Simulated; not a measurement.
The cell is COD entry 4343904, as deposited and not checked against the literature; nothing was relaxed.

Input and log of a run on NaRuO₂: DFT, PBE, all-electron LAPW, scalar-relativistic.

```yaml
crystal:
  lattice:
    - [1.5091997664, 0.8713368914, 5.49763]
    - [-1.5091997664, 0.8713368914, 5.49763]
    - [0.0, -1.7426737828, 5.49763]
  atoms:
    - { symbol: Na, position: [0.0, 0.0, 0.0] }
    - { symbol: Ru, position: [0.5, 0.5, 0.5] }
    - { symbol: O, position: [0.235, 0.235, 0.235] }
    - { symbol: O, position: [0.765, 0.765, 0.765] }
kpoints:
  mp_grid: { grid: [16, 16, 16] }
  band_path:
    path:
      - [0.0, 0.0, 0.0]
      - [0.5, 0.5, 0.5]
      - [0.8165866068, 0.1834133932, 0.5]
      - [0.5, -0.1834133932, 0.1834133932]
      - [0.5, 0.0, 0.0]
      - [0.0, 0.0, 0.0]
      - [0.3417066966, -0.3417066966, 0.0]
      - [0.6582933034, 0.0, 0.3417066966]
      - [0.5, 0.0, 0.5]
    npoints: 8
scf:
  occupations: { method: fermi_dirac, width: 0.03 }
hamiltonian:
  xc: pbe
  pseudopotentials: { kind: all_electron, lapw: { basis_error: 0.001 } }
output:
  forces: true
  stress: true
  eigenvalues: true
  fatbands: true
  populations: true
  dos: { projected: true, de: 0.2, e_range: [-14, 8] }
```

What the program printed:

```
Na: projections on atomic orbitals take those of the free atom 1s2 2s2 2p6 3s1, of charge +0.00 (hamiltonian.pseudopotentials.projection_atoms)
Ru: projections on atomic orbitals take those of the free atom 1s2 2s2 2p6 3s2 3p6 3d10 4s2 4p6 4d7 5s1, of charge +0.00 (hamiltonian.pseudopotentials.projection_atoms)
O: projections on atomic orbitals take those of the free atom 1s2 2s2 2p4, of charge +0.00 (hamiltonian.pseudopotentials.projection_atoms)
LAPW: plane waves up to 10.050 Å⁻¹, error target 1.0e-3 eV per atom; small_component_spin mean_spin; O in spheres of 0.935 Å, 8 of its electrons in bands, Dirac shells []; Na in spheres of 1.140 Å, 9 of its electrons in bands, Dirac shells []; Ru in spheres of 1.140 Å, 34 of its electrons in bands, Dirac shells []
Engine: dft
Pseudopotentials: kind: all_electron
Pseudopotential: Na, LAPW, valence charge 9, Koelling and Harmon's equation, gaussian nucleus
Pseudopotential: Ru, LAPW, valence charge 34, Koelling and Harmon's equation, gaussian nucleus
Pseudopotential: O, LAPW, valence charge 8, Koelling and Harmon's equation, gaussian nucleus
Functional definition: PBE
  parameter kappa = 0.804
  parameter beta = 0.06672455060314922
  exchange = pbe_x(kappa = kappa, mu = beta*pi^2/3)
  correlation = pbe_c(beta = beta)
Crystal: 4 atoms, lattice volume = 43.377 Å³
Basis set: ecut = 384.8084280392321 eV, 755 PW (Γ), FFT grids on a1−a3, a2−a3, a3, exchange–correlation at level 2
Bands: 36, of which v1, the nominal top of the filled ones, is band 30 counted from 1 (29 counted from 0)
Symmetry: 12 space group operations
Space group: R-3m (ITA 166), of the structure as read, at distance tolerance 3.5e-5 Å
k-points: 417 of 4096
Non-local potential: Na, projectors of the file, none
Non-local potential: Ru, projectors of the file, none
Non-local potential: O, projectors of the file, none
Initial density: superposition of atomic densities (chi_scale 0.1, normalization cell, long waves kept (reshape's long-wave potential 0.22 eV rms))
Initial wavefunctions: plane waves of lowest kinetic energy (no species holds an atomic orbital)
Functional: x = pbe(κ = 0.804, μ = 0.2195149727645171), c = pbe(β = 0.06672455060314922)
iter 1 solved again at ethr=1.71e-2 eV; its pass at ethr=1.00e-1 eV (dr2=1.01e1 eV) is discarded
SCF iter   1: F=—  HF=-131815.479307 eV  |F-HF|=—  |Δ(HF+E_count)|=         —  Δρ=1.38e-1  dr2=1.01e1  ethr=1.71e-2  ⟨swp⟩=2.0  Hψ=95033  notcnv=0
preconditioner: auto → LDOS  [metal: Δε(μ)=0.031 eV  Ē_g=17.547 eV  σ=0.030 eV  W_gap=0.25  n_scr=22 (ndim 8)  ℏωp=29.3 eV  f_vac=0.055  D(μ)=3.06/eV (n_scr^D=30)  β→1.0]
iter 2 solved again at ethr=8.71e-4 eV; its pass at ethr=1.71e-2 eV (dr2=5.14e-1 eV) is discarded
SCF iter   2: F=—  HF=-131811.698283 eV  |F-HF|=—  |Δ(HF+E_count)|=    3.78e0  Δρ=4.45e-2  dr2=5.14e-1  ethr=8.71e-4  ⟨swp⟩=2.0  Hψ=75593  notcnv=0
SCF iter   3: F=—  HF=-131811.303198 eV  |F-HF|=—  |Δ(HF+E_count)|=   3.95e-1  Δρ=2.29e-2  dr2=3.66e-1  ethr=8.71e-4  ⟨swp⟩=3.0  Hψ=50011  notcnv=0
SCF iter   4: F=—  HF=-131811.233950 eV  |F-HF|=—  |Δ(HF+E_count)|=         —  Δρ=7.93e-3  dr2=2.66e-2  ethr=6.20e-4  ⟨swp⟩=2.3  Hψ=43377  notcnv=0
the basis was enlarged: its passes take 1004.1 KiB over the memory plan, 1 of 1 planned eigensolver slots
SCF iter   5: F=—  HF=-131811.219195 eV  |F-HF|=—  |Δ(HF+E_count)|=   1.48e-2  Δρ=1.95e-3  dr2=1.10e-3  ethr=4.51e-5  ⟨swp⟩=2.0  Hψ=46711  notcnv=0
SCF iter   6: F=—  HF=-131811.218657 eV  |F-HF|=—  |Δ(HF+E_count)|=   5.38e-4  Δρ=4.65e-4  dr2=5.87e-5  ethr=1.87e-6  ⟨swp⟩=2.0  Hψ=44202  notcnv=0
SCF iter   7: F=—  HF=-131811.218692 eV  |F-HF|=—  |Δ(HF+E_count)|=   3.52e-5  Δρ=1.99e-4  dr2=1.27e-5  ethr=9.94e-8  ⟨swp⟩=2.1  Hψ=44237  notcnv=0
SCF iter   8: F=—  HF=-131811.218693 eV  |F-HF|=—  |Δ(HF+E_count)|=   7.81e-7  Δρ=4.47e-5  dr2=6.86e-7  ethr=2.15e-8  ⟨swp⟩=2.0  Hψ=44202  notcnv=0
SCF iter   9: F=-131811.218694 eV  HF=-131811.218693 eV  |F-HF|=1.55e-8  |Δ(HF+E_count)|=   3.09e-7  Δρ=1.06e-5  dr2=3.26e-8  ethr=1.16e-9  ⟨swp⟩=3.0  Hψ=46353  notcnv=0
SCF 1 converged in 9 iterations: F = -131811.218694 eV  dr2 = 3.26e-8
NSCF: frozen V_eff on 65 k-points
SCF converged after 9 iterations
Free energy (F): -131811.218694 eV
Harris-Foulkes:  -131811.218693 eV  (|F-HF|=1.55e-8)
Internal energy: -131811.199362 eV  (E = F + TS)
E sigma→0 (E₀):  -131811.209028 eV
Entropy (-TS):   -0.019332 eV (-4.833 meV/atom)
Fermi energy:    13.153758 eV
--- Per-component energies (eV) ---
  E_band       = -8517.608723
  E_kinetic    = 136727.272380
  E_xc         = -4498.979517
  E_electrostatic = -264039.492225  (all electrons and nuclei)
  E_smearing   = -0.019332  (= −TS)
  E_closure    = 0.000000  (closes the sum)
  E_atoms      = -131786.521264  (free atoms, spherical and without spin; not in F)
  Σ components = -131811.218694   (vs F -131811.218694, Δ=0.00e0)
  Basis errors (estimates in eV, not in F): energy 3.5e-4 per atom: plane waves 3.0e-4 (1.7e-4 summed), levels above the bands 5.9e-174, relativity 7.8e-8, radial functions 4.3e-5, core shells 1.1e-10; eigenvalues (radial functions only) 1.5e-5; not estimated: angular momenta, meshes, grids; target (lapw.basis_error) 1.0e-3; muffin-tin radii O 0.935 Å, Na 1.140 Å, Ru 1.140 Å
--- Forces (eV/Å), atoms counted from 1 ---
  atom   1  Na    -0.00000000     0.00000000    -0.00000000
  atom   2  Ru    -0.00000000     0.00000000    -0.00000000
  atom   3  O     -0.00000000     0.00000000     0.85816167
  atom   4  O      0.00000000    -0.00000000    -0.85816167
  max |Σ_I F_I| component: 4.08e-30 eV/Å
--- Stress (GPa, compression-positive) ---
        4.906424       0.000000      -0.000000
        0.000000       4.906424       0.000000
       -0.000000       0.000000       4.574710
  P = ⅓ Tr σ = 4.7959 GPa (47.959 kbar)
--- Band table (eV; the first three rows and the last of 417) ---
  k-point 0: bands = ["-538.8944", "-493.8012", "-493.8012", "-430.7209", "-430.6360", "-430.6360", "-256.7965", "-256.7965", "-256.7177", "-256.6391", "-256.6391", "-59.9998", "-38.8936", "-30.0607", "-29.8781", "-29.8781", "-10.8600", "-10.7409", "-10.7409", "-6.9202", "-5.6386", "5.5587", "6.7451", "6.7451", "9.4564", "9.9021", "9.9021", "11.6222", "11.6222", "12.6930", "15.4411", "15.6587", "15.6587", "19.7738", "21.2155", "27.3107"]
  k-point 1: bands = ["-538.8944", "-493.8012", "-493.8012", "-430.7209", "-430.6360", "-430.6360", "-256.7965", "-256.7965", "-256.7177", "-256.6391", "-256.6391", "-59.9988", "-38.8927", "-30.0585", "-29.8898", "-29.8808", "-10.8567", "-10.7510", "-10.7427", "-6.8777", "-5.6553", "5.6305", "6.7020", "6.7797", "9.5055", "9.6221", "9.7758", "11.6940", "11.7603", "12.7097", "15.4965", "15.6514", "15.6838", "19.9849", "21.2688", "27.2339"]
  k-point 2: bands = ["-538.8944", "-493.8012", "-493.8012", "-430.7209", "-430.6360", "-430.6360", "-256.7965", "-256.7965", "-256.7177", "-256.6391", "-256.6391", "-59.9957", "-38.8903", "-30.0524", "-29.9230", "-29.8882", "-10.8471", "-10.7793", "-10.7480", "-6.7573", "-5.7011", "5.8302", "6.6125", "6.8739", "8.9643", "9.5034", "9.6212", "11.7808", "12.0672", "12.7713", "15.2225", "15.6375", "16.2242", "20.4835", "21.4482", "26.9284"]
  k-point 416: bands = ["-538.8944", "-493.8012", "-493.8012", "-430.7209", "-430.6360", "-430.6360", "-256.7965", "-256.7965", "-256.7177", "-256.6391", "-256.6391", "-59.9998", "-38.8936", "-30.0605", "-29.8781", "-29.8781", "-10.8785", "-10.7409", "-10.7409", "-6.7317", "-5.8370", "6.1363", "6.7652", "6.7652", "8.3308", "9.8487", "9.8487", "11.6292", "11.6292", "12.8617", "15.7094", "15.7094", "17.4010", "17.8967", "21.2148", "27.8204"]
--- Löwdin populations: 4 sites ---
  site symbol       q [e]
     0     Na     10.2618
     1     Ru     43.0515
     2      O      8.7809
     3      O      8.7809
  spilling = 0.001758 (of n_electrons = 71.000000)
```

Spin polarisation is left out, and whether a magnetic state lies lower isn't shown here.

The run behind this (4 atoms in its input) took 4.1 min (wall time) on one thread (processor not recorded). The program was a development build.
